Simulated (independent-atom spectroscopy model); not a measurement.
Microprobe k-ratios of KMnAs

Material: KMnAs, density 3.681 g/cm³ (from a DFT-relaxed cell). k-ratios are calculated against notional pure-element standards by Monte Carlo with 8000 tracks; absorption is included, secondary fluorescence is not, and H to Be give no line.

Beam 15 keV at normal incidence, take-off angle 52.5°.

| line | mass share (%) | k-ratio | k / mass fraction | escaping fraction | mean depth (nm) |
| --- | --- | --- | --- | --- | --- |
| K Kα | 23.1 | 0.237 | 1.02 | 0.90 | 440 |
| Mn Kα | 32.5 | 0.320 | 0.98 | 0.97 | 370 |
| As Lα | 44.3 | 0.329 | 0.74 | 0.61 | 490 |

Run: 0.83 s of CPU time on 1 thread of Intel(R) Xeon(R) Processor @ 2.60GHz (shared host), peak memory 0.87 GiB. The time includes the standards where they had not yet been cached.
